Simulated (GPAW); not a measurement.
**SmO in GPAW: convergence with plane-wave cutoff (eV)**

Input of the first run (plane-wave cutoff (eV) 300); the others differ in this setting and in those tied to it:

run.py

```python
from ase.dft.bandgap import bandgap
from ase.io import read, write
from ase.units import GPa
from gpaw import GPAW, PW

atoms = read('POSCAR')
atoms.set_initial_magnetic_moments([5.0, 0.0])

calc = GPAW(mode=PW(300),
            xc='PBE',
            kpts={'size': (7, 7, 7), 'gamma': True},
            occupations={'name': 'fermi-dirac', 'width': 0.05},
            nbands=24,
            convergence={'density': 1e-05, 'energy': 1e-05},
            maxiter=100,
            txt='gpaw.txt')
atoms.calc = calc
energy = atoms.get_potential_energy()
forces = atoms.get_forces()
stress = atoms.get_stress()
calc.write('gs.gpw')
write('result.traj', atoms)
print(f'Energy: {energy:.6f} eV')
print('Forces (eV/A):')
print(forces.round(4))
print('Stress (GPa):', (stress / GPa).round(3))
print('Moments:', calc.get_magnetic_moments().round(3))
print('Fermi level:', round(calc.get_fermi_level(), 4), 'eV')
print(f'Gap: {bandgap(calc)[0]:.4f} eV, direct: {bandgap(calc, direct=True)[0]:.4f} eV')
```

POSCAR

```
SmO
1.0
    0.0000000000      2.5160000000      2.5160000000
    2.5160000000      0.0000000000      2.5160000000
    2.5160000000      2.5160000000      0.0000000000
Sm O
1 1
Direct
    0.0000000000      0.0000000000      0.0000000000
    0.5000000000      0.5000000000      0.5000000000
```

Potentials or basis: GPAW PAW data sets (gpaw-data 1.2.1), pw.

Run with:

```sh
$ OMP_NUM_THREADS=1 python run.py
```

Hardware: 1 thread of Arm Neoverse V2 (shared host).

```tsv
plane-wave cutoff (eV)	energy less the tightest run, at zero smearing (meV/atom)	pressure (GPa)	largest site moment (μB)	SCF cycles	CPU time (s)	peak memory (GiB)
300	3646.75	-88.36	5.47	15	16	0.15
350	1914.31	-57.12	5.48	14	17	0.15
400	969.22	-34.92	5.50	14	25	0.16
500	226.38	-9.88	5.51	15	25	0.17
600	54.33	-1.83	5.51	15	38	0.18
700	12.46	0.33	5.51	15	46	0.2
800	3.08	1.10	5.51	15	48	0.21
1000	1.36	1.16	5.51	15	67	0.24
1200	0.00	1.23	5.51	14	88	0.28
```

Against the tightest run, the pressure stays within 0.1 GPa from 1000 on; the largest site moment stays within 0.02 μB from 400 on. Not settled before the last step: the energy (to 1 meV/atom). The tightest run that finished is the yardstick and may itself not be fully converged.

Caveat, for the tightest run too: one-centre terms of the f shell are cut off; the magnetic or orbital state may not be the lowest; spin-orbit coupling is left out, which moves the levels of the heavy elements; without U or exact exchange the f levels are misplaced, which can close gaps and shift moments and volumes. The state reached can hang on the start; a lower one may exist.
